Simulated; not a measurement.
# MnSe: the effect of Hubbard term

Crystal: MnSe.

```
Se Mn
1.0
     0.00000    2.91000    2.91000
     2.91000    0.00000    2.91000
     2.91000    2.91000    0.00000
Se Mn
1 1
Cartesian
  4.3650 4.3650 4.3650
  0.0000 0.0000 0.0000
```

Alike in all runs:

| Quantity | Value |
| --- | --- |
| Program | unnamed code |
| Task | projected density of states |
| Functional | LDA |
| Potentials or basis | built-in PAW |
| Cutoff | 420 eV (not typed: the program's choice for these potentials) |
| k mesh | 8 × 8 × 8 |
| Occupations | fermi-dirac, width 0.05 eV |
| Spin | collinear spin, ferromagnetic start |
| Starting moments | [0.0, 4.0] μB |
| Hubbard projectors | ortho-atomic (the default) |
| Double counting | fll (the default) |

```tsv
Hubbard term	gap on the mesh (eV)	pressure (GPa)
none	none	-3.2
Mn d U = 1 eV	none	-1.1
Mn d U = 2 eV	0.26	0.0
Mn d U = 3 eV	?	?
Mn d U = 4 eV	0.69	1.5
Mn d U = 5 eV	0.77	2.2
Mn d U = 6 eV	0.83	2.8
Mn d U = 8 eV	0.92	4.0
```

**Question.** What does the run with Hubbard term Mn d U = 3 eV give?

**Answer.** gap on the mesh 0.60 eV; pressure 0.8 GPa.

Worked out: A parabola through the other rows of the pressure, of slope 0.963 GPa per eV there, gives 0.7 GPa, against the run's 0.8.

Caveats: a cell with one magnetic atom can't hold antiferromagnetic order, which such compounds often take; the PAW data sets come from PBE, with cores solved anew for the run's functional, which leaves a small shift of forces and pressure; the density of states is complete only up to the lowest level of the last band computed; the magnetic or orbital state may not be the lowest (some runs); semilocal functionals often make such compounds metallic where correlation or magnetic order opens a gap, which also shifts bond lengths (some runs).

A k mesh can miss the band edges.

A gap of «none» marks a metal or a gap under the smearing width.

Timing: 8 timed runs behind this (inputs of 2 atoms) needed 8 to 8.7 s of wall time each (median 8.5 s), on 2 threads of Arm Neoverse V2. Launch command: `dft run input.yaml --threads 2 --pin off --max-ram 5632MiB --backend cpu --events-out ev --progress --plain --runs-dir out`. The hosts were shared with other jobs. The program was a development build.
